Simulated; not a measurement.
Crystal: TaF3.

```
Ta F
1.0
     3.90120    0.00000    0.00000
     0.00000    3.90120    0.00000
     0.00000    0.00000    3.90120
Ta F
1 3
Cartesian
  0.0000 0.0000 0.0000
  0.0000 0.0000 1.9506
  0.0000 1.9506 0.0000
  1.9506 0.0000 0.0000
```

Base run:

- Program: an electronic-structure code
- Functional: r2SCAN
- Potentials or basis: built-in PAW
- Cutoff: 500 eV (not typed: the program's choice for these potentials)
- k mesh: 7 × 7 × 7
- Occupations: fermi-dirac, width 0.05 eV
- Spin: no spin polarisation

Its results: band gap on the k mesh none (metal or under the smearing width); pressure 22.4 GPa.

Problem. The run is repeated on the same cell with these changes: functional from r2SCAN to LDA; cutoff from 500 eV (not typed: the program's choice for these potentials) to 420 eV (not typed: the program's choice for these potentials). What comes out?

Solution. Band gap on the k mesh none (metal or under the smearing width); pressure 15.7 GPa.

Caveats: spin-orbit coupling is left out, which moves the levels of the heavy elements; the PAW data sets come from PBE, with cores solved anew for the run's functional, which leaves a small shift of forces and pressure.

Wall time of the runs with 4 atoms in the input: LDA band structure, 1.8 s; r2SCAN band structure, 2.6 s. They ran on 2 threads of Intel Xeon 6975P-C (Granite Rapids). The times give a sense of scale, and aren't a controlled comparison. The hosts were shared, so the times are rough. The program was a development build.
